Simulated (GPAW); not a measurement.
A run of GPAW 26.7.0 is set up as follows.

File run.py:

```python
from ase import Atoms
from ase.dft.bandgap import bandgap
from ase.io import write
from ase.units import GPa
from gpaw import GPAW, PW

atoms = Atoms(['Cu', 'Cu', 'Cu', 'Cu', 'O', 'O', 'O', 'O'],
              cell=[[2.34185, -1.7113, 0.0],
                    [-1.49182, -1.7113, -5.05787],
                    [2.34185, 5.1339, 0.0]],
              scaled_positions=[[0.32132716, 0.95657656, 0.29054178],
                                [0.67867284, 0.04342344, 0.70945822],
                                [0.3225567, 0.52186451, 0.68364633],
                                [0.6774433, 0.47813549, 0.31635367],
                                [0.41767164, 0.70732048, 0.00989985],
                                [0.41392836, 0.79267952, 0.65850015],
                                [0.22493959, 0.34816805, 0.07342398],
                                [0.94346041, 0.15183195, 0.25817602]],
              pbc=True)

calc = GPAW(mode=PW(650),
            xc='MGGA_X_R2SCAN+MGGA_C_R2SCAN',
            kpts={'size': (6, 3, 3), 'gamma': True},
            occupations={'name': 'fermi-dirac', 'width': 0.05},
            nbands=61,
            maxiter=120,
            txt='gpaw.txt')
atoms.calc = calc
energy = atoms.get_potential_energy()
forces = atoms.get_forces()
stress = atoms.get_stress()
calc.write('gs.gpw')
write('result.traj', atoms)
print(f'Energy: {energy:.6f} eV')
print('Forces (eV/A):')
print(forces.round(4))
print('Stress (GPa):', (stress / GPa).round(3))
print('Fermi level:', round(calc.get_fermi_level(), 4), 'eV')
print(f'Gap: {bandgap(calc)[0]:.4f} eV, direct: {bandgap(calc, direct=True)[0]:.4f} eV')
```

Potentials or basis: GPAW PAW data sets (gpaw-data 1.2.1), pw.

Launch:

```sh
$ OMP_NUM_THREADS=1 python run.py
```

(1) Estimate the pressure.

(2) Predict the band gap on the k mesh.

Answers

(1) 52.7 GPa.

(2) none (metal or under the smearing width).

Caveat: the k mesh is coarse (spacing up to 0.42 Å⁻¹), so the values aren't converged; with this Cu data set, volumes or pressures lay over 1.5 % or 2 GPa off other programs in two to four cells of ten; the cutoff is short for stress and forces, so pressures can be off by a GPa or more; the pressure on the cell as given is tens of GPa; the PAW data sets were made with another functional, which shifts forces and pressure a little; the run has no spin polarisation; semilocal functionals often make such compounds metallic where correlation or magnetic order opens a gap, which also shifts bond lengths.

Time and hardware: the r2SCAN single point behind this (8 atoms in its input) needed 9.6 min on one thread of Arm Neoverse V1. The host was shared with other jobs, which can slow a run.
